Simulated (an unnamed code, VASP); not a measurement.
## One calculation of CsBr, two programs

```
CELL_PARAMETERS angstrom
4.65608 0.00000 0.00000
0.00000 4.65608 0.00000
0.00000 0.00000 3.63174
ATOMIC_POSITIONS crystal
Cs 0.00000 0.00000 0.00000
Br 0.50000 0.50000 0.50000
```

Alike in both runs: task single point; functional PBE; k mesh 6 × 6 × 6; occupations gaussian, width 0.05 eV; no spin polarisation.

|  | VASP | unnamed code |
| --- | --- | --- |
| version | VASP 6.6.1 | unnamed code |
| potentials or method | VASP PAW PBE potentials, release 64 (Cs_sv, Br) | scalar-relativistic, plane waves, PAW |
| plane-wave cutoff (eV) | 520 | 420 |
| valence electrons in the cell | 16 | 16 |

```csv
,VASP,unnamed code,unnamed code less VASP
gap on the k mesh at the Fermi level (eV),3.23,3.25,+0.015
least direct gap on the mesh (eV),3.25,3.27,+0.013
pressure (GPa),1.4,1.3,-0.06
largest component of the traceless stress (GPa),5.10,5.09,-0.016
```

With one functional, cell and mesh, what is left measures potentials, basis and numerics.

Caveats: spin-orbit coupling is left out, which moves the levels of the heavy elements. A k mesh can miss the band edges.

Run times:

- unnamed code: 3 s of wall time on 1 thread of an Arm Neoverse V1, started by `dft run input.yaml --threads 1 --pin off --max-ram 2560MiB --backend cpu --events-out ev --progress --plain --runs-dir out`.

Each run was timed once on a shared host, so it is rough. A time includes anything else that the run computed. The unnamed code was a development build.
